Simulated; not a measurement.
**TaN: other elements on the same sites**

Aim: put other elements on the sites of TaN (Ta → Nb; Ta → V), relax each crystal within the symmetry of the start, and see how size, gap and stability follow.

Program: an electronic-structure code. Level of theory: DFT PBEsol, scalar-relativistic, plane waves, PAW. These are calculated values, not measurements.

2 further runs of the same task are left out: 2 set aside as unsound or not needed.

### Step 1. The system as given

The structure is cubic, space group Fm-3m (No. 225). Conventional cell: a = 4.376 Å, b = 4.376 Å, c = 4.376 Å, α = 90.00°, β = 90.00°, γ = 90.00°. Ta (site symmetry m-3m) has 6 N at 2.19 Å as nearest neighbours. Around N (site symmetry m-3m) lie 6 Ta at 2.19 Å.

Structure file:

```
Ta N
1.0
     0.00000    2.18784    2.18784
     2.18784    0.00000    2.18784
     2.18784    2.18784    0.00000
Ta N
1 1
Direct
  0.50000 0.50000 0.50000
  0.00000 0.00000 0.00000
```

This cell was relaxed beforehand with the same method: volume 10.47 Å³/atom, gap on the mesh none (metal).

### Step 2. Swap Ta → Nb

The start of NbN: fractional positions of relaxed TaN, cell scaled by 0.983, a guess from tabulated radii.

### Step 3. A first look at the start (NbN)

Input file input.yaml:

```yaml
crystal:
  lattice:
    - [0.0, 2.1516815149, 2.1516815149]
    - [2.1516815149, 0.0, 2.1516815149]
    - [2.1516815149, 2.1516815149, 0.0]
  atoms:
    - { symbol: Nb, position: [0.5, 0.5, 0.5] }
    - { symbol: "N", position: [0.0, 0.0, 0.0] }
basis:
  ecutwfc: 420
kpoints:
  mp_grid: { grid: [8, 8, 8] }
hamiltonian:
  xc: pbesol
scf:
  occupations: { method: gaussian, width: 0.1 }
output:
  forces: true
  stress: true
  eigenvalues: true
```

The run is started by

```sh
$ dft run input.yaml --threads 1 --pin off --max-ram 2560MiB --backend cpu --events-out ev --progress --plain --runs-dir out
```

Output (excerpt; [...] marks lines left out):

```text
Warning: RAYON_NUM_THREADS=1 ignored (pool sized by the plan → 1); use --threads N
[...]
Pseudopotentials: kind: paw
Pseudopotential: Nb, paw, valence charge 13, recommended cutoff 420 eV (normal), Nb.paw
Pseudopotential: N, paw, valence charge 5, recommended cutoff 420 eV (normal), N.paw
Functional definition: PBEsol
[...]
Crystal: 2 atoms, lattice volume = 19.923 Å³
Basis set: ecut = 420 eV, 387 PW (Γ), exchange–correlation on 48×48×48 points (8 copies of the dense FFT grid, shifted against one another)
Bands: 13, of which v1, the nominal top of the filled ones, is band 9 counted from 1 (8 counted from 0)
Symmetry: 48 space group operations
Space group: Fm-3m (ITA 225), of the structure as read, at distance tolerance 2.7e-5 Å
k-points: 29 of 512
[...]
SCF iter   1: F=—  HF=-4876.172458 eV  |F-HF|=—  |Δ(HF+E_count)|=         —  Δρ=1.10e-2  dr2=2.13e-2  ethr=1.77e-3  ⟨swp⟩=5.1  Hψ=4431  notcnv=0  defer=2
[...]
SCF iter   6: F=-4876.166652 eV  HF=-4876.166652 eV  |F-HF|=6.28e-11  |Δ(HF+E_count)|=   3.15e-9  Δρ=9.82e-7  dr2=3.25e-11  ethr=7.77e-11  ⟨swp⟩=4.9  Hψ=2017  notcnv=0
[...]
SCF converged after 6 iterations
Free energy (F): -4876.166652 eV
[...]
E sigma→0 (E₀):  -4876.163582 eV
Entropy (-TS):   -0.006140 eV (-3.070 meV/atom)
Fermi energy:    21.958623 eV
[...]
--- Forces (eV/Å), atoms counted from 1 ---
  atom   1  Nb     0.00000000    -0.00000000    -0.00000000
  atom   2  N     -0.00000000     0.00000000    -0.00000000
[...]
--- Stress (GPa, compression-positive) ---
       20.145975       0.000000       0.000000
        0.000000      20.145975       0.000000
        0.000000       0.000000      20.145975
  P = ⅓ Tr σ = 20.1460 GPa (201.460 kbar)
--- Band table (eV; the first three rows and the last of 29) ---
  k-point 0: bands = ["-34.3173", "-9.9390", "-9.9390", "-9.9390", "3.9600", "18.4153", "18.4153", "18.4153", "19.7162", "19.7162", "19.7162", "21.7549", "21.7549", "25.7043", "31.1431", "45.7143", "45.7143"]
[...]
```

Run time: 1.2 s. Hardware: 1 thread of Intel Xeon Platinum 8375C at 2.90GHz (Ice Lake), shared host; peak memory 0.33 GiB.

From the probe: pressure 20.1 GPa, largest force 0.00 eV/Å, gap on this mesh none (metal). With stress or forces this large, a rough relaxation on a coarse mesh goes ahead of the careful one.

### Step 4. A loose first relaxation (NbN)

input.yaml, as its differences from that of step 3:

```diff
@@ -20 +20,6 @@
   eigenvalues: true
+relax:
+  adjacent_minimum: "off"
+  f_tol: 0.05
+  max_steps: 60
+  cell: { stress_tol: 0.5 }
```

The run is started by

```sh
$ dft run input.yaml --threads 1 --pin off --max-ram 2560MiB --backend cpu --events-out ev --progress --plain --runs-dir out
```

Output:

```text
Warning: RAYON_NUM_THREADS=1 ignored (pool sized by the plan → 1); use --threads N
Engine: dft, x86_64-unknown-linux-gnu
[... 4 set-up lines as earlier in the session ...]
  exchange = pbesol_x
  correlation = pbesol_c
Crystal: 2 atoms, lattice volume = 19.923 Å³
Basis set: ecut = 420 eV, 387 PW (Γ), exchange–correlation on 48×48×48 points (8 copies of the dense FFT grid, shifted against one another)
Bands: 13, of which v1, the nominal top of the filled ones, is band 9 counted from 1 (8 counted from 0)
[... 2 set-up lines as earlier in the session ...]
k-points: 29 of 512
Non-local potential: Nb, projectors of the file, l = 0: 3, l = 1: 2, l = 2: 2, l = 3: 1
Non-local potential: N, projectors of the file, l = 0: 2, l = 1: 2, l = 2: 1
PAW form: soft (Blöchl's): semilocal exchange-correlation on the pseudo side does not see the compensation charge
PAW frozen core: Nb, regenerated for the run's functional, and the local potential with it (the file was generated under x = pbe(κ = 0.804, μ = 0.2195149727645171), c = pbe(β = 0.06672455060314922))
PAW frozen core: N, regenerated for the run's functional, and the local potential with it (the file was generated under x = pbe(κ = 0.804, μ = 0.2195149727645171), c = pbe(β = 0.06672455060314922))
PAW one-centre angular grid: Nb, 590 points (default); XC on 64 Gauss nodes
PAW one-centre angular grid: N, 110 points (default); XC on 64 Gauss nodes
Initial density: superposition of atomic densities (neutral atoms: chi_scale 0, normalization atom), corrected by the library's trained network
Initial wavefunctions: pseudopotential atomic-orbital guess
Functional: x = pbesol(κ = 0.804, μ = 0.12345679012345678), c = pbesol(β = 0.046)
SCF iter   1: F=—  HF=-4876.172462 eV  |F-HF|=—  |Δ(HF+E_count)|=         —  Δρ=1.10e-2  dr2=2.13e-2  ethr=1.77e-3  ⟨swp⟩=5.1  Hψ=4436  notcnv=0  defer=2
automatic band count: the SCF goes on with 17 bands, as 13 were too few: the levels above may hold too much charge
preconditioner: auto → none  [metal: Δε(μ)=0.057 eV  Ē_g=24.970 eV  σ=0.100 eV  W_gap=0.31  n_scr=8 (ndim 8)  ℏωp=33.3 eV  f_vac=0.000  D(μ)=1.38/eV (n_scr^D=14)  sad-step TF]
SCF iter   2: F=—  HF=-4876.168975 eV  |F-HF|=—  |Δ(HF+E_count)|=   3.49e-3  Δρ=6.91e-3  dr2=9.31e-3  ethr=1.18e-4  ⟨swp⟩=1.0  Hψ=725  notcnv=0  defer=2
SCF iter   3: F=—  HF=-4876.166679 eV  |F-HF|=—  |Δ(HF+E_count)|=   2.30e-3  Δρ=7.03e-4  dr2=6.06e-5  ethr=5.17e-5  ⟨swp⟩=2.1  Hψ=515  notcnv=0  defer=2
SCF iter   4: F=—  HF=-4876.166653 eV  |F-HF|=—  |Δ(HF+E_count)|=   2.67e-5  Δρ=1.07e-4  dr2=2.32e-6  ethr=3.37e-7  ⟨swp⟩=2.5  Hψ=682  notcnv=0  defer=2
iter 5 did not close the SCF: its close was put off for the readings that it lacked (scf_convergence_deferred on its scf_iter line)
SCF iter   5: F=-4876.166652 eV  HF=-4876.166652 eV  |F-HF|=8.12e-9  |Δ(HF+E_count)|=   4.20e-7  Δρ=1.08e-5  dr2=1.38e-8  ethr=1.29e-8  ⟨swp⟩=2.4  Hψ=599  notcnv=0  defer=2
SCF iter   6: F=-4876.166652 eV  HF=-4876.166652 eV  |F-HF|=6.28e-11  |Δ(HF+E_count)|=   2.82e-9  Δρ=9.85e-7  dr2=3.29e-11  ethr=7.68e-11  ⟨swp⟩=4.9  Hψ=2027  notcnv=0
SCF 1 converged in 6 iterations: F = -4876.166652 eV  dr2 = 3.29e-11
relax step   1: F+E_penalty+E_count = -4876.16665219 eV  Δ(F+E_penalty+E_count) = +0.000e0 eV  max|allowed force component| = 1.133e-28 eV/Å  Δτ_max = 0.0000 Å  P = +20.146 GPa  Ω = 19.923 Å³  (6 SCF iters, dr2 threshold 1.00e-7 eV, accepted)
Crystal: 2 atoms, lattice volume = 21.268 Å³
Basis set: ecut = 420 eV, 411 PW (Γ), exchange–correlation on 48×48×48 points (8 copies of the dense FFT grid, shifted against one another)
Bands: 17, of which v1, the nominal top of the filled ones, is band 9 counted from 1 (8 counted from 0)
Initial density: handed on by an earlier stage of this run
Initial wavefunctions: those handed on with the density
iter 1 solved again at ethr=3.08e-4 eV; its pass at ethr=3.10e-3 eV (dr2=5.55e-2 eV) is discarded
SCF iter   1: F=—  HF=-4876.237228 eV  |F-HF|=—  |Δ(HF+E_count)|=         —  Δρ=1.56e-2  dr2=5.53e-2  ethr=3.08e-4  ⟨swp⟩=1.0  Hψ=3020  notcnv=0
preconditioner: auto → none  [metal: Δε(μ)=0.068 eV  Ē_g=14.872 eV  σ=0.100 eV  W_gap=0.35  n_scr=8 (ndim 8)  ℏωp=25.5 eV  f_vac=0.000  D(μ)=1.74/eV (n_scr^D=14)]
SCF iter   2: F=—  HF=-4876.227285 eV  |F-HF|=—  |Δ(HF+E_count)|=   9.94e-3  Δρ=6.83e-3  dr2=1.20e-2  ethr=3.07e-4  ⟨swp⟩=1.1  Hψ=497  notcnv=0
SCF iter   3: F=—  HF=-4876.224734 eV  |F-HF|=—  |Δ(HF+E_count)|=   2.55e-3  Δρ=7.57e-4  dr2=8.77e-5  ethr=6.67e-5  ⟨swp⟩=1.1  Hψ=513  notcnv=0
SCF iter   4: F=—  HF=-4876.224729 eV  |F-HF|=—  |Δ(HF+E_count)|=   4.97e-6  Δρ=1.18e-4  dr2=1.73e-6  ethr=4.87e-7  ⟨swp⟩=2.1  Hψ=592  notcnv=0
iter 5 did not close the SCF: its close was put off for the readings that it lacked (scf_convergence_deferred on its scf_iter line)
SCF iter   5: F=-4876.224729 eV  HF=-4876.224729 eV  |F-HF|=4.74e-9  |Δ(HF+E_count)|=   2.13e-8  Δρ=1.14e-5  dr2=5.54e-9  ethr=9.58e-9  ⟨swp⟩=2.7  Hψ=755  notcnv=0
SCF iter   6: F=-4876.224729 eV  HF=-4876.224729 eV  |F-HF|=4.55e-11  |Δ(HF+E_count)|=   5.68e-9  Δρ=1.01e-6  dr2=1.11e-10  ethr=3.08e-11  ⟨swp⟩=2.0  Hψ=1407  notcnv=0
the search or the solves at the SCF's close seem to have found levels that the self-consistency loop had missed (the run counts 1). By its estimate they hold under 1e-12 electrons; where the run keeps them, the occupations were computed again with them
SCF 2 converged in 6 iterations: F = -4876.224729 eV  dr2 = 1.11e-10
relax step   2: F+E_penalty+E_count = -4876.22472912 eV  Δ(F+E_penalty+E_count) = -5.808e-2 eV  max|allowed force component| = 1.328e-29 eV/Å  Δτ_max = 0.0000 Å  P = -4.073 GPa  Ω = 21.268 Å³  energy of the carried Pulay correction = -3.662e-3 eV  (6 SCF iters, dr2 threshold 2.00e-7 eV, accepted)
Crystal: 2 atoms, lattice volume = 21.029 Å³
iter 1 solved again at ethr=8.13e-6 eV; its pass at ethr=3.10e-3 eV (dr2=1.46e-3 eV) is discarded
SCF iter   1: F=—  HF=-4876.229004 eV  |F-HF|=—  |Δ(HF+E_count)|=         —  Δρ=2.53e-3  dr2=1.42e-3  ethr=8.13e-6  ⟨swp⟩=1.0  Hψ=2539  notcnv=0
preconditioner: auto → none  [metal: Δε(μ)=0.059 eV  Ē_g=15.090 eV  σ=0.100 eV  W_gap=0.32  n_scr=8 (ndim 8)  ℏωp=25.6 eV  f_vac=0.000  D(μ)=1.35/eV (n_scr^D=14)]
SCF iter   2: F=—  HF=-4876.228744 eV  |F-HF|=—  |Δ(HF+E_count)|=   2.60e-4  Δρ=1.08e-3  dr2=2.95e-4  ethr=7.87e-6  ⟨swp⟩=1.0  Hψ=493  notcnv=0
SCF iter   3: F=—  HF=-4876.228681 eV  |F-HF|=—  |Δ(HF+E_count)|=   6.32e-5  Δρ=1.21e-4  dr2=1.96e-6  ethr=1.64e-6  ⟨swp⟩=1.1  Hψ=513  notcnv=0
SCF iter   4: F=—  HF=-4876.228678 eV  |F-HF|=—  |Δ(HF+E_count)|=   2.30e-6  Δρ=1.97e-5  dr2=5.13e-8  ethr=1.09e-8  ⟨swp⟩=2.4  Hψ=670  notcnv=0
iter 5 did not close the SCF: its close was put off for the readings that it lacked (scf_convergence_deferred on its scf_iter line)
SCF iter   5: F=-4876.228678 eV  HF=-4876.228678 eV  |F-HF|=1.70e-10  |Δ(HF+E_count)|=   3.38e-9  Δρ=1.94e-6  dr2=1.52e-10  ethr=2.85e-10  ⟨swp⟩=2.5  Hψ=745  notcnv=0
SCF iter   6: F=-4876.228678 eV  HF=-4876.228678 eV  |F-HF|=0.00e0  |Δ(HF+E_count)|=  1.72e-10  Δρ=1.09e-7  dr2=1.13e-12  ethr=1.00e-12  ⟨swp⟩=1.0  Hψ=1206  notcnv=0
SCF 3 converged in 6 iterations: F = -4876.228678 eV  dr2 = 1.13e-12
relax step   3: F+E_penalty+E_count = -4876.22867832 eV  Δ(F+E_penalty+E_count) = -3.949e-3 eV  max|allowed force component| = 1.951e-29 eV/Å  Δτ_max = 0.0000 Å  P = -0.346 GPa  Ω = 21.029 Å³  energy of the carried Pulay correction = -3.029e-3 eV  (6 SCF iters, dr2 threshold 2.00e-7 eV, accepted)
Initial wavefunctions: pseudopotential atomic-orbital guess (no wavefunctions were taken with the density)
iter 1 solved again at ethr=1.27e-7 eV; its pass at ethr=3.10e-3 eV (dr2=2.28e-5 eV) is discarded
SCF iter   1: F=—  HF=-4876.232550 eV  |F-HF|=—  |Δ(HF+E_count)|=         —  Δρ=3.40e-4  dr2=4.28e-6  ethr=1.27e-7  ⟨swp⟩=3.0  Hψ=3562  notcnv=0
preconditioner: auto → none  [metal: Δε(μ)=0.051 eV  Ē_g=15.079 eV  σ=0.100 eV  W_gap=0.28  n_scr=8 (ndim 8)  ℏωp=25.6 eV  f_vac=0.000  D(μ)=1.40/eV (n_scr^D=14)]
SCF iter   2: F=—  HF=-4876.232551 eV  |F-HF|=—  |Δ(HF+E_count)|=   6.89e-7  Δρ=1.59e-4  dr2=7.17e-7  ethr=2.38e-8  ⟨swp⟩=2.0  Hψ=635  notcnv=0
SCF iter   3: F=—  HF=-4876.232551 eV  |F-HF|=—  |Δ(HF+E_count)|=   6.65e-8  Δρ=1.47e-5  dr2=8.45e-9  ethr=3.98e-9  ⟨swp⟩=2.0  Hψ=619  notcnv=0
iter 4 did not close the SCF: its close was put off for the readings that it lacked (scf_convergence_deferred on its scf_iter line)
SCF iter   4: F=-4876.232551 eV  HF=-4876.232551 eV  |F-HF|=1.50e-10  |Δ(HF+E_count)|=   1.14e-8  Δρ=1.19e-6  dr2=2.12e-10  ethr=4.69e-11  ⟨swp⟩=2.4  Hψ=684  notcnv=0
iter 5 did not close the SCF: its close was put off for the readings that it lacked (scf_convergence_deferred on its scf_iter line)
SCF iter   5: F=-4876.232551 eV  HF=-4876.232551 eV  |F-HF|=0.00e0  |Δ(HF+E_count)|=  6.82e-11  Δρ=1.67e-7  dr2=3.44e-12  ethr=1.18e-12  ⟨swp⟩=2.1  Hψ=742  notcnv=0
SCF iter   6: F=-4876.232551 eV  HF=-4876.232551 eV  |F-HF|=0.00e0  |Δ(HF+E_count)|=  9.09e-13  Δρ=9.88e-9  dr2=1.10e-14  ethr=1.00e-12  ⟨swp⟩=1.4  Hψ=1114  notcnv=0
SCF 4 converged in 6 iterations: F = -4876.232551 eV  dr2 = 1.10e-14
relax step   4: F+E_penalty+E_count = -4876.23255058 eV  Δ(F+E_penalty+E_count) = -3.872e-3 eV  max|allowed force component| = 9.959e-30 eV/Å  Δτ_max = 0.0000 Å  P = -0.071 GPa  Ω = 21.029 Å³  stress off target by 7.07e-2 GPa  SCF on the basis re-selected at this cell (its energy is not comparable with the rows above)  (6 SCF iters)
basis re-selected at this cell: Δ(F+E_penalty+E_count) = -3.872e-3 eV, ΔP = +0.275 GPa vs the last step (what re-selecting the basis moved, of the pressure what is left beyond the Pulay correction that the steps carried, after the strain that the cell walked since its last selection, with what the two solves' SCF thresholds leave and, on support functions, any second-order correction that the steps lacked; it is no measure of the basis error at this ecutwfc). This SCF's stress stands 7.07e-2 GPa from its target on what of the cell is left free (relax.cell.stress_tol is 5.00e-1 GPa) and its largest allowed force component is 9.96e-30 eV/Å (relax.f_tol is 5.00e-2 eV/Å): within both
SCF converged after 6 iterations
Free energy (F): -4876.232551 eV
Harris-Foulkes:  -4876.232551 eV  (|F-HF|=0.00e0)
Internal energy: -4876.225544 eV  (E = F + TS)
E sigma→0 (E₀):  -4876.229047 eV
Entropy (-TS):   -0.007006 eV (-3.503 meV/atom)
Fermi energy:    20.690599 eV
--- Per-component energies (eV) ---
  E_band       = -8.464032
  E_kinetic    = 528.797037
  E_local      = -717.162397  (includes V_loc(G=0)·N_el)
  E_nonlocal   = 165.573846
  E_hartree    = 216.166765
  E_xc         = -235.769824
  E_vxc        = -290.922539  (∫ρ·V_xc dr)
  E_paw        = -3139.676905  (= ΣΔE_a)
  E_vpaw       = -127.083607  (= ΣTr[D̂ρ^β])
  E_aug_tail   = 0.000096  (compensation charges beyond the density's cutoff)
  E_ewald      = -1694.370970
  E_core_change = 0.216808  (= ΣΔE_core)
  E_smearing   = -0.007006  (= −TS)
  E_closure    = -0.000000  (closes the sum)
  Σ components = -4876.232551   (vs F -4876.232551, Δ=0.00e0)
--- Forces (eV/Å), atoms counted from 1 ---
  atom   1  Nb     0.00000000    -0.00000000    -0.00000000
  atom   2  N     -0.00000000    -0.00000000     0.00000000
  max |Σ_I F_I| component: 1.79e-29 eV/Å
--- Stress (GPa, compression-positive) ---
       -0.070736      -0.000000      -0.000000
       -0.000000      -0.070736      -0.000000
       -0.000000      -0.000000      -0.070736
  P = ⅓ Tr σ = -0.0707 GPa (-0.707 kbar)
--- Band table (eV; the first three rows and the last of 29) ---
  k-point 0: bands = ["-35.6072", "-11.2913", "-11.2913", "-11.2913", "3.0380", "17.3086", "17.3086", "17.3086", "18.6014", "18.6014", "18.6014", "20.4873", "20.4873", "23.9324", "29.9274", "43.4754", "43.4754"]
  k-point 1: bands = ["-35.5864", "-11.4664", "-11.3054", "-11.3054", "3.3813", "15.8689", "16.1959", "16.1959", "19.0886", "19.0886", "19.2706", "21.8727", "21.8727", "24.7838", "30.9155", "40.8511", "41.6459"]
  k-point 2: bands = ["-35.5358", "-11.8687", "-11.3393", "-11.3393", "4.2425", "13.7879", "14.7717", "14.7717", "20.1330", "20.1591", "20.1591", "24.2984", "24.2984", "26.2631", "32.6663", "37.9342", "37.9342"]
  k-point 28: bands = ["-35.4164", "-11.9299", "-11.9299", "-11.6897", "4.4119", "13.9027", "14.5939", "14.5939", "20.5480", "20.5480", "23.5368", "24.1948", "25.2861", "32.4616", "32.5520", "32.5520", "36.7301"]
--- Relaxed structure (3 steps of the walk, 3 accepted, 1 SCFs on fresh bases) ---
  F+E_penalty+E_count = -4876.23255058 eV   max|allowed force component| = 9.959e-30 eV/Å   (the final SCF, on the basis selected at the relaxed cell)
  cell:  # Å, volume = 21.0290 Å³
    - [-1.885287652171368e-33, 2.1907665669537493, 2.1907665669537493]
    - [2.1907665669537493, -1.4569579406560826e-33, 2.1907665669537493]
    - [2.1907665669537493, 2.1907665669537493, -1.8311493243218523e-34]
  atoms:
    - { symbol: Nb, position: [0.5, 0.5, 0.5] }
    - { symbol: N, position: [-5.967208842791014e-34, 1.1337696801303068e-33, 7.757371495628344e-34] }
```

Wall time 5.3 s (1 thread of Intel Xeon Platinum 8375C at 2.90GHz (Ice Lake), shared host); peak memory 0.35 GiB.

The steps of the relaxation:

| step | energy from step 1 (eV/cell) | largest force component (eV/Å) | pressure (GPa) | volume (Å³) |
| --- | --- | --- | --- | --- |
| 1 | 0.0000 | 0.0000 | 20.15 | 19.92 |
| 2 | -0.0581 | 0.0000 | -4.07 | 21.27 |
| 3 | -0.0620 | 0.0000 | -0.35 | 21.03 |
| 4 | -0.0659 | 0.0000 | -0.07 | 21.03 |

Step 1 is the start. Step 4 repeats the geometry before it on a plane-wave basis chosen anew for that cell, so its energy need not be comparable with the rows above.

Lengths and angles in the start's conventional setting:

|  | before | after | change |
| --- | --- | --- | --- |
| a (Å) | 4.303 | 4.382 | +1.8 % |
| b (Å) | 4.303 | 4.382 | +1.8 % |
| c (Å) | 4.303 | 4.382 | +1.8 % |
| volume (Å³/atom) | 9.96 | 10.51 | +5.5 % |
| shortest distance (Å) | 2.152 | 2.191 | +1.8 % |
| space group (0.01 Å) | Fm-3m | Fm-3m | same |

The run keeps the 48 symmetry operations of the start, so it could not have lowered the symmetry.

### Step 5. Relaxing cell and atoms (NbN)

Input file input.yaml:

```yaml
crystal:
  lattice:
    - [0.0, 2.190766567, 2.190766567]
    - [2.190766567, 0.0, 2.190766567]
    - [2.190766567, 2.190766567, 0.0]
  atoms:
    - { symbol: Nb, position: [0.5, 0.5, 0.5] }
    - { symbol: "N", position: [0.0, 0.0, 0.0] }
basis:
  ecutwfc: 420
kpoints:
  mp_grid: { grid: [16, 16, 16] }
hamiltonian:
  xc: pbesol
scf:
  occupations: { method: gaussian, width: 0.1 }
output:
  forces: true
  stress: true
  eigenvalues: true
relax:
  adjacent_minimum: "off"
  f_tol: 0.01
  max_steps: 60
  cell: { stress_tol: 0.1 }
```

The run is started by

```sh
$ dft run input.yaml --threads 1 --pin off --max-ram 2560MiB --backend cpu --events-out ev --progress --plain --runs-dir out
```

Output (excerpt; [...] marks lines left out):

```text
Warning: RAYON_NUM_THREADS=1 ignored (pool sized by the plan → 1); use --threads N
[...]
[... 4 set-up lines as earlier in the session ...]
[...]
Crystal: 2 atoms, lattice volume = 21.029 Å³
Basis set: ecut = 420 eV, 411 PW (Γ), exchange–correlation on 48×48×48 points (8 copies of the dense FFT grid, shifted against one another)
Bands: 13, of which v1, the nominal top of the filled ones, is band 9 counted from 1 (8 counted from 0)
[... 1 set-up line as earlier in the session ...]
Space group: Fm-3m (ITA 225), of the structure as read, at distance tolerance 2.8e-5 Å
k-points: 145 of 4096
[...]
SCF iter   1: F=—  HF=-4876.257353 eV  |F-HF|=—  |Δ(HF+E_count)|=         —  Δρ=1.16e-2  dr2=2.70e-2  ethr=1.77e-3  ⟨swp⟩=5.1  Hψ=21931  notcnv=0  defer=16
[...]
        0.083208      -0.000000      -0.000000
       -0.000000       0.083208      -0.000000
       -0.000000      -0.000000       0.083208
  P = ⅓ Tr σ = 0.0832 GPa (0.832 kbar)
--- Band table (eV; the first three rows and the last of 145) ---
  k-point 0: bands = ["-35.5847", "-11.2675", "-11.2675", "-11.2675", "3.0487", "17.3212", "17.3212", "17.3212", "18.6225", "18.6225", "18.6225", "20.5094", "20.5094", "23.9636", "29.9532", "43.5169", "43.5169"]
[...]
--- Relaxed structure (2 steps of the walk, 2 accepted, 1 SCFs on fresh bases) ---
  F+E_penalty+E_count = -4876.25030444 eV   max|allowed force component| = 6.294e-30 eV/Å   (the final SCF, on the basis selected at the relaxed cell)
  cell:  # Å, volume = 21.0069 Å³
    - [7.643058049343386e-35, 2.1899987007431085, 2.1899987007431085]
    - [2.1899987007431085, -1.528611609868677e-34, 2.1899987007431085]
    - [2.1899987007431085, 2.1899987007431085, 2.5476860164477963e-35]
  atoms:
    - { symbol: Nb, position: [0.5, 0.5, 0.5] }
    - { symbol: N, position: [1.0015928463522771e-37, -8.585081540162376e-38, -8.585081540162376e-38] }
```

Wall time 11 s (1 thread of Intel Xeon Platinum 8375C at 2.90GHz (Ice Lake), shared host); peak memory 0.41 GiB.

Relaxation path:

| step | energy from step 1 (eV/cell) | largest force component (eV/Å) | pressure (GPa) | volume (Å³) |
| --- | --- | --- | --- | --- |
| 1 | 0.0000 | 0.0000 | -0.27 | 21.03 |
| 2 | -0.0001 | 0.0000 | 0.09 | 21.01 |
| 3 | 0.0000 | 0.0000 | 0.08 | 21.01 |

Step 1 is the start. Step 3 repeats the geometry before it on a plane-wave basis chosen anew for that cell, so its energy need not be comparable with the rows above.

Lengths and angles in the start's conventional setting:

|  | before | after | change |
| --- | --- | --- | --- |
| a (Å) | 4.382 | 4.380 | 0.0 % |
| b (Å) | 4.382 | 4.380 | 0.0 % |
| c (Å) | 4.382 | 4.380 | 0.0 % |
| volume (Å³/atom) | 10.51 | 10.50 | -0.1 % |
| shortest distance (Å) | 2.191 | 2.190 | 0.0 % |
| space group (0.01 Å) | Fm-3m | Fm-3m | same |

The run keeps the 48 symmetry operations of the start, so it could not have lowered the symmetry.

### Step 6. Ta → V: the starting cell

VN starts from the relaxed positions of TaN, with all lengths scaled by 0.953, a guess from tabulated radii. Atoms that may carry a moment start with parallel spins.

(Continued in part 2 of 2.)
